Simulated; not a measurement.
EuSe (Fm-3m): majority and minority states

The source of the geometry is a structure as deposited in COD; atoms and cell stay fixed.

Settings: LDA, 11×11×11 k mesh, Fermi–Dirac smearing of 0.05 eV. LAPW is all-electron LAPW. Site moments are integrated in spheres about the atoms.

The run was typed so:

```yaml
crystal:
  lattice:
    - [0.0, 3.0955, 3.0955]
    - [3.0955, 0.0, 3.0955]
    - [3.0955, 3.0955, 0.0]
  atoms:
    - { symbol: Eu, position: [0.0, 0.0, 0.0], spin: 6.8 }
    - { symbol: Se, position: [0.5, 0.5, 0.5] }
magnetization:
  spin_polarized: true
kpoints:
  mp_grid: { grid: [11, 11, 11] }
scf:
  occupations: { method: fermi_dirac, width: 0.05 }
hamiltonian:
  xc: lda
  pseudopotentials: { kind: all_electron, lapw: { basis_error: 0.001 } }
output:
  forces: true
  stress: true
  eigenvalues: false
  populations: true
  dos: { projected: true, de: 0.1, e_range: [-8, 5] }
```

Command: `dft run input.yaml --threads 1 --pin off --max-ram 3072MiB --backend cpu --events-out ev --progress --plain --runs-dir out`

Density of states, smoothed by a Gaussian of 0.15 eV:

| E − E_F (eV) | majority (states/eV/cell) | minority (states/eV/cell) |
| --- | --- | --- |
| -7.00 | 0.00 | 0.00 |
| -6.75 | 0.00 | 0.00 |
| -6.50 | 0.00 | 0.00 |
| -6.25 | 0.00 | 0.00 |
| -6.00 | 0.00 | 0.00 |
| -5.75 | 0.00 | 0.00 |
| -5.50 | 0.00 | 0.00 |
| -5.25 | 0.02 | 0.00 |
| -5.00 | 0.18 | 0.03 |
| -4.75 | 0.53 | 0.22 |
| -4.50 | 0.95 | 0.61 |
| -4.25 | 1.05 | 1.00 |
| -4.00 | 0.78 | 1.00 |
| -3.75 | 0.74 | 0.72 |
| -3.50 | 2.31 | 1.05 |
| -3.25 | 2.68 | 2.83 |
| -3.00 | 1.68 | 2.36 |
| -2.75 | 0.81 | 1.40 |
| -2.50 | 0.24 | 0.61 |
| -2.25 | 0.03 | 0.16 |
| -2.00 | 0.00 | 0.01 |
| -1.75 | 0.00 | 0.00 |
| -1.50 | 0.00 | 0.00 |
| -1.25 | 0.00 | 0.00 |
| -1.00 | 0.00 | 0.00 |
| -0.75 | 0.65 | 0.00 |
| -0.50 | 9.92 | 0.00 |
| -0.25 | 15.02 | 0.01 |
| 0.00 | 2.51 | 0.06 |
| 0.25 | 0.29 | 0.14 |
| 0.50 | 0.32 | 0.21 |
| 0.75 | 0.42 | 0.28 |
| 1.00 | 0.57 | 0.36 |
| 1.25 | 0.68 | 0.50 |
| 1.50 | 0.78 | 0.65 |
| 1.75 | 0.85 | 0.74 |
| 2.00 | 0.88 | 0.80 |
| 2.25 | 0.90 | 0.79 |
| 2.50 | 1.18 | 0.68 |
| 2.75 | 1.59 | 0.94 |
| 3.00 | 1.78 | 1.41 |
| 3.25 | 2.06 | 1.75 |
| 3.50 | 2.12 | 2.16 |
| 3.75 | 1.82 | 3.70 |
| 4.00 | 1.68 | 7.70 |
| 4.25 | 1.17 | 11.85 |
| 4.50 | 0.78 | 6.50 |

Task: What spin moment does the cell carry?

Result: 6.98 μB. Site moments (μB): Eu1 6.90, Se2 -0.05.

Löwdin populations of d and f shells (filled inner shells left out):

```csv
shell,up,down
Eu1 5d,0.87,0.66
Eu1 4f,6.85,0.02
```

Without U a semilocal functional puts the f levels too near the Fermi level, which can change moments and the order of magnetic states; site and cell moments are spin moments. Spin–orbit coupling is left out although heavy atoms are present. With open f shells a run can end in a state that isn't the lowest. These are results for the start and cell typed. The real compound can order otherwise, in a larger cell, or not at all, since semilocal functionals at zero temperature often overstate magnetism.

Time and hardware: the run behind this (2 atoms in its input) took 51 s of wall time on one thread of Arm Neoverse V2, with a peak memory of 0.58 GiB. The host was shared, and the program was a development build.
